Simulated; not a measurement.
Runs of the program on CrB2. Symmetry: P6/mmm, No. 191, hexagonal system. The conventional cell has a = 2.970 Å, b = 2.970 Å, c = 3.070 Å, α = 90.00°, β = 90.00°, γ = 120.00°. Around Cr (site symmetry 6/mmm) lie 12 B at 2.30 Å. B (site symmetry -6m2) is surrounded by 3 B at 1.71 Å.

```csv
task,level,cell,smearing,points for each segment of the path,gap on the mesh (eV),pressure (GPa),moment (μB),relaxed volume (Å³/atom)
band structure,revPBE,as given,fermi-dirac 0.05 eV,14,none,(a),1.31,-
band structure,PBE,as given,fermi-dirac 0.05 eV,14,none,-4.4,(b),-
single point,PBE,as given,gaussian 0.011 eV,-,none,-4.2,1.28,-
relaxation of cell and atoms,RPBE,relaxed,fermi-dirac 0.05 eV,-,-,0.0,1.36,7.85
relaxation of cell and atoms,revPBE,relaxed,fermi-dirac 0.05 eV,-,-,0.0,1.31,(c)
```

Alike in all rows: potentials or basis built-in PAW; spin collinear, ferromagnetic start; k mesh 10 × 10 × 9; cutoff (eV) 420.

Problem. Fill in the values left out.

Solution. (a) -0.1; (b) 1.24; (c) 7.80.

Caveats: a cell with one magnetic atom can't hold antiferromagnetic order, which such compounds often take; the PAW data sets come from PBE, with cores solved anew for the run's functional, which leaves a small shift of forces and pressure (some runs); the plane-wave basis is chosen anew once the cell has moved, so the energies of steps on either side of that aren't comparable (some runs).

A gap of «none» marks a metal or a gap under the smearing width.

Wall time of the runs with 3 atoms in the input: PBE single point, 2.4 s; PBE band structure, 3 s; revPBE band structure, 3.2 s; revPBE cell relaxation, 4.4 s; RPBE cell relaxation, 5.5 s. They ran on 2 threads of Intel Xeon 6975P-C (Granite Rapids) or Intel Xeon Platinum 8488C (Sapphire Rapids). Each time covers all that its run computed. The hosts were shared with other jobs. The program was a development build.
